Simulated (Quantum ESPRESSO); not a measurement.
A calculation with Quantum ESPRESSO 7.5 of CaHg (native input, structure typed inline):

Contents of pw.in:

```
&CONTROL
  calculation = 'scf'
  prefix = 'pwscf'
  outdir = './tmp'
  pseudo_dir = './pseudo'
  tprnfor = .true.
  tstress = .true.
  disk_io = 'nowf'
/
&SYSTEM
  ibrav = 0
  nat = 2
  ntyp = 2
  ecutwfc = 60
  ecutrho = 440
  nbnd = 22
  occupations = 'smearing'
  smearing = 'fd'
  degauss = 0.00367493
/
&ELECTRONS
  conv_thr = 4d-10
  electron_maxstep = 120
  mixing_beta = 0.5
/
ATOMIC_SPECIES
Hg   200.5920 Hg_ONCV_PBE-1.0.oncvpsp.upf
Ca    40.0780 Ca_pbe_v1.uspp.F.UPF
CELL_PARAMETERS angstrom
   3.7546546800    0.0000000000    0.0000000000
   0.0000000000    3.7546546800    0.0000000000
   0.0000000000    0.0000000000    3.7546546800
ATOMIC_POSITIONS crystal
Hg     0.5000000000    0.5000000000    0.5000000000
Ca     0.0000000000    0.0000000000    0.0000000000
K_POINTS automatic
7 7 7 0 0 0
```

Potentials or basis: SSSP 1.3 efficiency PBE.

Command:

```bash
$ OMP_NUM_THREADS=1 pw.x -in pw.in > pw.out
```

The cell comes from a database or a generator and needn't be the stable form of this composition.

Write the same calculation in another form: ASE script, structure from a POSCAR.

As run:

File run.py:

```python
import numpy as np
from ase.calculators.espresso import Espresso, EspressoProfile
from ase.io import read

atoms = read('POSCAR')

input_data = {
    'control': {'calculation': 'scf', 'prefix': 'pwscf', 'outdir': './tmp', 'tprnfor': True, 'tstress': True, 'disk_io': 'nowf'},
    'system': {'ecutwfc': 60.0, 'ecutrho': 440.0, 'nbnd': 22, 'occupations': 'smearing', 'smearing': 'fd', 'degauss': 0.00367493},
    'electrons': {'conv_thr': 4e-10, 'electron_maxstep': 120, 'mixing_beta': 0.5},
}
pseudopotentials = {'Hg': 'Hg_ONCV_PBE-1.0.oncvpsp.upf', 'Ca': 'Ca_pbe_v1.uspp.F.UPF'}
profile = EspressoProfile(command='pw.x', pseudo_dir='pseudo')
dft = Espresso(profile=profile, input_data=input_data, pseudopotentials=pseudopotentials, kpts=(7, 7, 7), koffset=(0, 0, 0))
atoms.calc = dft

print(f'energy {atoms.get_potential_energy():.8f} eV')
print('forces (eV/A)')
print(np.round(atoms.get_forces(), 6))
print('stress (eV/A^3, Voigt)')
print(np.round(atoms.get_stress(), 8))
print(f'Fermi level {dft.get_fermi_level():.4f} eV')
```

Contents of POSCAR:

```
CaHg
1.0
    3.7546546800      0.0000000000      0.0000000000
    0.0000000000      3.7546546800      0.0000000000
    0.0000000000      0.0000000000      3.7546546800
Hg Ca
1 1
Direct
    0.5000000000      0.5000000000      0.5000000000
    0.0000000000      0.0000000000      0.0000000000
```

Potentials or basis: SSSP 1.3 efficiency PBE.

Command:

```sh
$ OMP_NUM_THREADS=1 python run.py
```

Both were run:

|  | native input, structure typed inline | ASE script, structure from a POSCAR |
| --- | --- | --- |
| Pressure | 1.3 GPa | 1.3 GPa |
| Band gap on the k mesh | none (metal or under the smearing width) | none (metal or under the smearing width) |

Keys that steer only the numerical path or the files written may differ.

Cost: of two timed runs behind this (PBE single point; inputs of 2 atoms), the shorter took 22 s of wall time and the longer 23 s, on one thread of Arm Neoverse V2. The hosts were shared with other jobs.
